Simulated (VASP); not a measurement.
# TiSi (Amm2) in VASP: further runs

Aim: see how the results for TiSi move with the level of theory and the settings. Levels: HSE(alpha, omega), LDA. Tasks: single point, relaxation of cell and atoms.

All numbers are computed with VASP 6.6.1; they aren't measurements. Logs are shortened: lines on timing, memory, paths and dates and some standing lists are left out, and cuts for length are marked.

**1. Starting point**

Symmetry: Amm2, No. 38, orthorhombic system. Conventional cell: a = 3.799 Å, b = 3.613 Å, c = 4.279 Å, α = 90.00°, β = 90.00°, γ = 90.00°. Around Ti (site symmetry mm2) lie 8 Si at 2.62 to 2.90 Å and 4 Ti at 2.80 Å. Si (site symmetry mm2) has 8 Ti at 2.62 to 2.90 Å and 4 Si at 2.80 Å as nearest neighbours.

The cell comes from a database or a generator and needn't be the stable form of this composition.

**2. Single point, HSE(alpha, omega)**

Input file POSCAR:

```
TiSi
1.0
    3.7989490000      0.0000000000      0.0000000000
    0.0000000000      1.8066970000      2.1394810000
    0.0000000000     -1.8066970000      2.1394810000
Ti Si
1 1
Direct
    0.0000000000      0.0448360000      0.0448360000
    0.5000000000      0.5566640000      0.5566640000
```

Input file INCAR.step1:

```
PREC = Accurate ; ENCUT = 520
EDIFF = 1E-5 ; ISMEAR = -1
SIGMA = 0.05 ; LREAL = F
LASPH = T ; NELM = 100
ALGO = Normal ; ISIF = 2
LWAVE = T ; GGA = PE
```

Input file INCAR.step2:

```
PREC = Accurate ; ENCUT = 520
EDIFF = 1E-6 ; ISMEAR = -1
SIGMA = 0.05 ; LREAL = F
LASPH = T ; NELM = 100
ALGO = Normal ; ISIF = 2
LWAVE = F ; LCHARG = F
GGA = PE ; LHFCALC = T
HFSCREEN = 0.6 ; AEXX = 0.25
PRECFOCK = Fast ; ISTART = 1
```

Input file KPOINTS:

```
regular mesh
0
Gamma
  4 5 5
```

Potentials or basis: VASP PAW PBE potentials, release 64 (Ti_sv, Si).

Launch:

```sh
$ cat potpaw_PBE.64/Ti_sv/POTCAR potpaw_PBE.64/Si/POTCAR > POTCAR
$ cp INCAR.step1 INCAR
$ mpirun -np 1 vasp_std > vasp.out
$ cp INCAR.step2 INCAR
$ mpirun -np 1 vasp_std > vasp.out
```

OUTCAR:

```text
PREC = Accurate
   ENCUT = 520
   EDIFF = 1E-6
   ISMEAR = -1
   LREAL = F
   LASPH = T
   NELM = 100
   ISIF = 2
   GGA = PE
   LHFCALC = T
   HFSCREEN = 0.6
   AEXX = 0.25
   PRECFOCK = Fast
   ISTART = 1

 ion  position               nearest neighbor table
   1  0.000  0.045  0.045-   2 2.62   2 2.62   2 2.62   2 2.62   2 2.82   2 2.82   2 2.90   2 2.90

   2  0.500  0.557  0.557-   1 2.62   1 2.62   1 2.62   1 2.62   1 2.82   1 2.82   1 2.90   1 2.90

  LATTYP: Found a base centered orthorhombic cell.
 ALAT       =     3.6133940000
 B/A-ratio  =     1.1841946934
 C/A-ratio  =     1.0513519976

  Lattice vectors:

 A1 = (   0.0000000000,   1.8066970000,  -2.1394810000)
 A2 = (   0.0000000000,   1.8066970000,   2.1394810000)
 A3 = (   3.7989490000,   0.0000000000,   0.0000000000)

Analysis of symmetry for initial positions (statically):
=====================================================================
 Subroutine PRICEL returns:
 Original cell was already a primitive cell.

 Routine SETGRP: Setting up the symmetry group for a
 base centered orthorhombic supercell.

 Subroutine GETGRP returns: Found  4 space group operations
 (whereof  4 operations were pure point group operations)
 out of a pool of  8 trial point group operations.

The static configuration has the point symmetry C_2v.

Analysis of symmetry for dynamics (positions and initial velocities):
=====================================================================
 Subroutine PRICEL returns:
 Original cell was already a primitive cell.

 Routine SETGRP: Setting up the symmetry group for a
 base centered orthorhombic supercell.

 Subroutine GETGRP returns: Found  4 space group operations
 (whereof  4 operations were pure point group operations)
 out of a pool of  8 trial point group operations.

The dynamic configuration has the point symmetry C_2v.

 Subroutine INISYM returns: Found  4 space group operations
 (whereof  4 operations are pure point group operations),
 and found     1 'primitive' translations

----------------------------------------------------------------------------------------

                                     Primitive cell

  volume of cell :      29.3689

  direct lattice vectors                    reciprocal lattice vectors
     3.798949000  0.000000000  0.000000000     0.263230699  0.000000000  0.000000000
     0.000000000  1.806697000  2.139481000     0.000000000  0.276748121  0.233701538
     0.000000000 -1.806697000  2.139481000     0.000000000 -0.276748121  0.233701538

  length of vectors
     3.798949000  2.800273736  2.800273736     0.263230699  0.362223593  0.362223593

  position of ions in fractional coordinates (direct lattice)
     0.000000000  0.044836000  0.044836000
     0.500000000  0.556664000  0.556664000

  ion indices of the primitive-cell ions
   primitive index   ion index
                 1           1
                 2           2

----------------------------------------------------------------------------------------

 KPOINTS: regular mesh

Automatic generation of k-mesh.
 Grid dimensions read from file:
 generate k-points for:    4    5    5

 Generating k-lattice:

  Cartesian coordinates                     Fractional coordinates (reciprocal lattice)
     0.065807675  0.000000000  0.000000000     0.250000000  0.000000000  0.000000000
     0.000000000  0.055349624  0.046740308     0.000000000  0.200000000  0.000000000
     0.000000000 -0.055349624  0.046740308     0.000000000  0.000000000  0.200000000

  Length of vectors
     0.065807675  0.072444719  0.072444719

  Shift w.r.t. Gamma in fractional coordinates (k-lattice)
     0.000000000  0.000000000  0.000000000

 Subroutine IBZKPT returns following result:
 ===========================================

 Found     27 irreducible k-points:

 Following reciprocal coordinates:
            Coordinates               Weight
  0.000000  0.000000  0.000000      1.000000
  0.250000  0.000000  0.000000      2.000000
  0.500000  0.000000  0.000000      1.000000
  0.000000  0.200000  0.000000      4.000000
  0.250000  0.200000  0.000000      8.000000
  0.500000  0.200000  0.000000      4.000000
[... 16 lines left out ...]
  0.250000  0.400000  0.400000      4.000000
  0.500000  0.400000  0.400000      2.000000
 [... further k-points ...]
   k-points           NKPTS =     27   k-points in BZ     NKDIM =    100   number of bands    NBANDS=     12
   number of dos      NEDOS =    301   number of ions     NIONS =      2
   total plane-waves  NPLWV =  16128
   dimension x,y,z NGX =    28 NGY =   24 NGZ =   24
   dimension x,y,z NGXF=    56 NGYF=   48 NGZF=   48
   ions per type =               1   1
   NGX,Y,Z   is equivalent  to a cutoff of  12.25, 14.25, 14.25 a.u.
   NGXF,Y,Z  is equivalent  to a cutoff of  24.51, 28.50, 28.50 a.u.
 SYSTEM =  unknown system
   PREC   = accura    normal or accurate (medium, high low for compatibility)
   ISTART =      1    job   : 0-new  1-cont  2-samecut
   ICHARG =      0    charge: 1-file 2-atom 10-const
   ISPIN  =      1    spin polarized calculation?
   LNONCOLLINEAR =      F non collinear calculations
   LSORBIT =      F    spin-orbit coupling
   LASPH  =      T    aspherical Exc in radial PAW
   ENCUT  =  520.0 eV  38.22 Ry    6.18 a.u.   7.06  5.21  5.21*2*pi/ulx,y,z
   NELM   =    100;   NELMIN=  2; NELMDL=  0     # of ELM steps
   EDIFF  = 0.1E-05   stopping-criterion for ELM
   LREAL  =      F    real-space projection
   EDIFFG = 0.1E-04   stopping-criterion for IOM
   NSW    =      0    number of steps for IOM
   IBRION =     -1    ionic relax: 0-MD 1-quasi-New 2-CG
   NFREE  =      0    steps in history (QN), initial steepest desc. (CG)
   ISIF   =      2    stress and relaxation
   ISYM   =      3    0-nonsym 1-usesym 2-fastsym
   POTIM  = 0.5000    time-step for ionic-motion
   TEBEG  =    0.0;   TEEND  =   0.0 temperature during run
   PSTRESS=    0.0 pullay stress
   NELECT =      16.0000    total number of electrons
   NUPDOWN=      -1.0000    fix difference up-down
   EMIN   =  10.00;   EMAX   =-10.00  energy-range for DOS
   EFERMI =   0.00;   METHOD = LEGACY
   ISMEAR =    -1;   SIGMA  =   0.05  broadening in eV -4-tet -1-fermi 0-gaus
   EFERMI_NEDOS =   21; number of points for ismear=-14 and -15
   IALGO  =     38    algorithm
[... 10 lines left out ...]
   ENCUT4O =  -1.0   cutoff for four orbital integrals eV
   NKREDX  =     1    reduce k-point grid by
   NKREDY  =     1    reduce k-point grid by
   NKREDZ  =     1    reduce k-point grid by
   AEXX    =    0.2500 exact exchange contribution
   HFSCREEN=    0.6000 screening length (either q_TF or 0.3 A-1)
   HFSCREENC=   0.6000 screening length for correlation (either q_TF or 0.3 A-1)
   ENCUTFOCK=  -1.0 apply spherical cutoff to Coloumb kernel
   IVDW    =     0    specifies the selected vdW correction
   LEPSILON=     F    determine dielectric tensor
   LRPA    =     F    only Hartree local field effects (RPA)
 non-spin polarized calculation
  energy-cutoff  :      520.00
  volume of cell :       29.37
 maximum number of plane-waves:       798
  NGX = 16; NGY = 12; NGZ = 12

 number of electron      16.0000003 magnetization

 Free energy of the ion-electron system (eV)
  ---------------------------------------------------
  ext. energy  EPLUGINS =         0.00000000
  ---------------------------------------------------
  free energy    TOTEN  =       -15.29199519 eV

  energy without entropy =      -15.27686027  energy(sigma->0) =      -15.28442773

 E-fermi :   9.9933     XC(G=0): -10.2123

 val. band max:        9.9744165460   @ k =   0.0000   0.4000   0.2000
 cond. band min:      10.0810907715   @ k =   0.2500   0.0000   0.0000
 fundamental gap:      0.1066742255
 Fermi energy:         9.9932847265

 k-point     1 :       0.0000    0.0000    0.0000
  band No.  band energies     occupation
      1     -50.5347      2.00000
      2     -25.3997      2.00000
      3     -24.9886      2.00000
      4     -24.8743      2.00000
      5      -2.3503      2.00000
      6       7.5944      2.00000
      7       8.2955      2.00000
      8       8.8116      2.00000
      9      11.9817      0.00000
     10      12.9235      0.00000
     11      13.4454      0.00000
     12      15.4885      0.00000

 k-point     2 :       0.2500    0.0000    0.0000
  band No.  band energies     occupation
      1     -50.5335      2.00000
      2     -25.4239      2.00000
      3     -24.9875      2.00000
      4     -24.8736      2.00000
      5      -1.7546      2.00000
      6       4.9446      2.00000
      7       8.9638      2.00000
      8      10.0811      0.29455
      9      11.2792      0.00000
     10      12.5226      0.00000
     11      13.5032      0.00000
     12      17.0672      0.00000

 k-point     3 :       0.5000    0.0000    0.0000
  band No.  band energies     occupation
      1     -50.5323      2.00000
      2     -25.4480      2.00000
      3     -24.9864      2.00000
      4     -24.8728      2.00000
      5      -0.8862      2.00000
      6       3.1538      2.00000
      7       9.1291      2.00000
      8      10.8023      0.00000
      9      10.8737      0.00000
     10      12.2139      0.00000
     11      13.5671      0.00000
     12      17.3847      0.00000

 k-point     4 :       0.0000    0.2000    0.0000
  band No.  band energies     occupation
      1     -50.5100      2.00000
      2     -25.3739      2.00000
      3     -25.1419      2.00000
      4     -24.9093      2.00000
      5      -1.5018      2.00000
      6       7.8517      2.00000
      7       8.0070      2.00000
      8       8.5193      2.00000
      9      12.5616      0.00000
     10      12.7206      0.00000
     11      12.8489      0.00000
     12      13.1517      0.00000

 k-point     5 :       0.2500    0.2000    0.0000
  band No.  band energies     occupation
      1     -50.5089      2.00000
      2     -25.3960      2.00000
      3     -25.1397      2.00000
      4     -24.9085      2.00000
      5      -0.9882      2.00000
      6       5.5732      2.00000
      7       8.5304      2.00000
      8       9.4008      1.99999
      9      11.7300      0.00000
     10      12.2216      0.00000
     11      12.9367      0.00000
     12      14.2755      0.00000
[... 228 lines left out ...]
      1     -50.4825      2.00000
      2     -25.3867      2.00000
      3     -25.1657      2.00000
      4     -25.0722      2.00000
      5       0.4834      2.00000
      6       5.1251      2.00000
      7       8.6434      2.00000
      8       9.5849      1.99943
      9       9.8869      1.78711
     10      11.4872      0.00000
     11      12.9126      0.00000
     12      15.1806      0.00000

 k-point    22 :       0.0000    0.4000    0.4000
  band No.  band energies     occupation
      1     -50.4116      2.00000
      2     -25.4011      2.00000
      3     -25.3257      2.00000
      4     -25.2762      2.00000
      5       2.5956      2.00000
      6       6.7777      2.00000
      7       8.7856      2.00000
      8       9.0210      2.00000
      9       9.7342      1.98883
     10      10.0977      0.22050
     11      13.8263      0.00000
     12      13.9806      0.00000

 k-point    23 :       0.2500    0.4000    0.4000
  band No.  band energies     occupation
      1     -50.4106      2.00000
      2     -25.3986      2.00000
      3     -25.3235      2.00000
      4     -25.2921      2.00000
      5       2.9393      2.00000
      6       6.3957      2.00000
      7       7.5390      2.00000
      8       9.6950      1.99488
      9       9.9395      1.49173
     10      11.5991      0.00000
     11      12.0350      0.00000
     12      14.1277      0.00000

 k-point    24 :       0.5000    0.4000    0.4000
  band No.  band energies     occupation
      1     -50.4097      2.00000
      2     -25.3960      2.00000
      3     -25.3213      2.00000
      4     -25.3080      2.00000
      5       3.3436      2.00000
      6       6.1726      2.00000
      7       6.9300      2.00000
      8       8.7728      2.00000
      9      11.5269      0.00000
     10      12.4253      0.00000
     11      12.5164      0.00000
     12      13.1340      0.00000

 [... further k-points ...]
[... 5 lines left out ...]
  --------------------------------------------------------------------------------------
  -------------------------------------------------------------------------------------
  Total       -0.6930025     -0.1511471      0.3608495      0.0000000      0.0000000      0.0000000
  in kB      -37.8057753     -8.2456168     19.6856378      0.0000000      0.0000000      0.0000000
  external PRESSURE =      -8.7885848 kB  Pullay stress =       0.0000000 kB

 VOLUME and BASIS-vectors are now :
 -----------------------------------------------------------------------------
  energy-cutoff  :      520.00
  volume of cell :       29.37
      direct lattice vectors                 reciprocal lattice vectors
     3.798949000  0.000000000  0.000000000     0.263230699  0.000000000  0.000000000
     0.000000000  1.806697000  2.139481000     0.000000000  0.276748121  0.233701538
     0.000000000 -1.806697000  2.139481000     0.000000000 -0.276748121  0.233701538

 POSITION                                       TOTAL-FORCE (eV/Angst)
 -----------------------------------------------------------------------------------
      0.00000      0.00000      0.19185         0.000000      0.000000      0.035433
      1.89947      0.00000      2.38194         0.000000      0.000000     -0.035433
 -----------------------------------------------------------------------------------
    total drift:                                0.000000     -0.000000      0.000022

  FREE ENERGIE OF THE ION-ELECTRON SYSTEM (eV)
  ---------------------------------------------------
  free  energy   TOTEN  =       -15.2919951876 eV

  energy  without entropy=      -15.2768602667  energy(sigma->0) =      -15.28442773
```

It took 7.5 min on 1 thread of Intel Xeon Platinum 8375C at 2.90GHz (Ice Lake), shared host; peak memory 0.25 GiB.

What came out:

| Quantity | Value |
| --- | --- |
| Free energy | -15.2920 eV |
| Pressure | -0.9 GPa |
| Largest force | 0.035 eV/Å |
| Band gap on the k mesh | none (metal or under the smearing width) |

Forces in eV/Å, atoms in the order of the input:
```
Ti   0.000  0.000  0.035
Si   0.000  0.000 -0.035
```

Stress tensor (GPa, compression positive):
```
-3.78  0.00  0.00
 0.00 -0.82  0.00
 0.00  0.00  1.97
```

Caveat: the k mesh is coarse (spacing up to 0.46 Å⁻¹), so the values aren't converged, least of all with exact exchange; the PAW data sets were made with another functional, which shifts forces and pressure a little.

**3. Relaxation of cell and atoms, LDA**

Input file INCAR:

```
SYSTEM = TiSi
ALGO     = Fast           ! electronic algorithm
EDIFF    = 1E-6           ! SCF threshold, eV
EDIFFG   = -0.005         ! ionic threshold
ENCUT    = 600            ! plane-wave cutoff, eV
GGA      = CA             ! functional
IBRION   = 2              ! ionic algorithm
ISIF     = 3              ! what is computed and relaxed
ISMEAR   = -1             ! smearing method
LASPH    = .True.         ! aspherical terms in the spheres
LCHARG   = .False.        ! write CHGCAR
LREAL    = .False.        ! projectors in reciprocal space
LWAVE    = .False.        ! write WAVECAR
NELM     = 80             ! most SCF steps
NSW      = 40             ! ionic steps
PREC     = Accurate       ! precision mode
SIGMA    = 0.05           ! smearing width, eV
```

Input file KPOINTS:

```
k-points
0
Gamma
  6 8 8
  0 0 0
```

POSCAR is that of step 2.

Potentials or basis: VASP PAW LDA potentials, release 64 (Ti_sv, Si).

Launch:

```sh
$ cat potpaw_LDA.64/Ti_sv/POTCAR potpaw_LDA.64/Si/POTCAR > POTCAR
$ mpirun -np 1 vasp_std > vasp.out
```

Run time: 5.1 min. Hardware: 1 thread of Intel Xeon Platinum 8488C (Sapphire Rapids), shared host; peak memory 0.18 GiB.

Results (log left out):

| Quantity | Value |
| --- | --- |
| Free energy | -15.7770 eV |
| Relaxed volume | 13.73 Å³/atom |
| Relaxed cell | a = 3.799 Å, b = 2.697 Å, c = 2.697 Å, α = 83.70°, β = 90.00°, γ = 90.00° |
| Space group after relaxing (to 0.05 Å) | Cmmm (No. 65) |
| Energy gained by relaxing | 30.1 meV/atom |
| Ionic steps | 22 |
| Pressure after relaxing | 0.0 GPa |
| Band gap on the k mesh | none (metal or under the smearing width) |

The path:
| step | energy change (eV) | largest force (eV/Å) | pressure (GPa) | volume (Å³) |
| --- | --- | --- | --- | --- |
| 1 | 0.0000 | 0.0243 | -7.67 | 29.37 |
| 2 | -0.0190 | 0.0619 | 7.44 | 26.48 |
| 3 | -0.0436 | 0.0357 | 0.31 | 27.67 |
| 4 | -0.0525 | 0.0483 | 0.25 | 27.57 |
| 5 | -0.0582 | 0.0593 | 0.40 | 27.43 |
| 6 | -0.0509 | 0.0649 | 1.28 | 27.13 |
| 7 | -0.0589 | 0.0633 | 0.59 | 27.37 |
| 8 | -0.0592 | 0.0470 | -0.71 | 27.61 |
| 9 | -0.0594 | 0.0533 | -0.42 | 27.51 |
| 10 | -0.0593 | 0.0544 | -0.18 | 27.49 |
| 11 | -0.0594 | 0.0543 | -0.16 | 27.50 |
| 12 | -0.0594 | 0.0539 | -0.18 | 27.50 |
| 13 | -0.0594 | 0.0537 | -0.19 | 27.51 |
| 14 | -0.0597 | 0.0425 | -0.15 | 27.49 |
| 15 | -0.0602 | 0.0058 | 0.12 | 27.43 |
| 16 | -0.0602 | 0.0004 | 0.20 | 27.42 |
| 17 | -0.0602 | 0.0053 | 0.24 | 27.42 |
| 18 | -0.0601 | 0.0098 | -0.59 | 27.56 |
| 19 | -0.0603 | 0.0004 | 0.01 | 27.46 |
| 20 | -0.0603 | 0.0015 | -0.03 | 27.47 |
| 21 | -0.0603 | 0.0006 | 0.01 | 27.46 |
| 22 | -0.0603 | 0.0011 | -0.02 | 27.46 |

Final structure:
```
Ti Si
1.0
     3.79931    0.00000    0.00000
     0.00000    1.79921    2.00887
     0.00000   -1.79921    2.00887
Ti Si
1 1
Direct
  0.00000 0.05078 0.05078
  0.50000 0.55072 0.55072
```

Levels at points of the mesh, in eV from the Fermi level:
| k point | band 5 | band 6 | band 7 | band 8 | band 9 | band 10 | band 11 | band 12 |
| --- | --- | --- | --- | --- | --- | --- | --- | --- |
| (0.00, 0.00, 0.00) | -12.20 | -2.74 | -2.02 | -1.43 | 1.82 | 2.34 | 3.26 | 5.74 |
| (0.50, 0.00, 0.00) | -10.84 | -6.75 | -1.15 | 0.25 | 0.87 | 1.64 | 3.32 | 6.90 |
| (0.00, 0.50, 0.00) | -7.75 | -6.70 | -3.28 | -0.90 | 1.56 | 2.51 | 4.55 | 4.75 |
| (0.50, 0.50, 0.00) | -8.23 | -5.17 | -2.59 | -1.82 | 1.22 | 1.72 | 2.08 | 3.26 |
| (0.00, 0.50, 0.50) | -5.80 | -3.63 | -1.91 | -1.39 | -1.13 | -0.64 | 2.81 | 3.25 |
| (0.50, 0.50, 0.50) | -5.00 | -4.14 | -3.82 | -2.69 | 2.17 | 2.34 | 3.17 | 4.12 |

**4. For comparison**

An earlier run on the cell as given: functional PBEsol; potentials or basis VASP PAW PBE potentials, release 64 (Ti_sv, Si); cutoff 520 eV; k mesh 7 × 10 × 10; occupations fermi-dirac, width 0.05 eV; no spin polarisation.

- Pressure: -4.4 GPa
- Largest force: 0.042 eV/Å
- Band gap on the k mesh: none (metal or under the smearing width)

**5. Summary**

| task | level | potentials or basis | cell | k mesh | cutoff (eV) | screening parameter | grid for exact exchange (PRECFOCK) | ladder | mesh quality | gap on the mesh (eV) | pressure (GPa) | largest force (eV/Å) |
| --- | --- | --- | --- | --- | --- | --- | --- | --- | --- | --- | --- | --- |
| single point | HSE(alpha, omega) | VASP PAW PBE potentials, release 64 (Ti_sv, Si) | as given | 4 × 5 × 5 | 520 | 0.6 | Fast | - | coarse | none | -0.9 | 0.04 |
| relaxation of cell and atoms | LDA | VASP PAW LDA potentials, release 64 (Ti_sv, Si) | relaxed | 6 × 8 × 8 | 600 | - | - | gaps | not flagged | none | 0.0 | - |
| single point | PBEsol | VASP PAW PBE potentials, release 64 (Ti_sv, Si) | as given | 7 × 10 × 10 | 520 | - | - | free | not flagged | none | -4.4 | 0.04 |

Alike in all rows: no spin polarisation; smearing fermi-dirac 0.05 eV.

Caveats: some runs use coarse meshes; the PAW data sets were made with another functional, which shifts forces and pressure a little (some runs).

Total energies depend on the potentials used, so only differences within one code and one set of settings carry meaning.
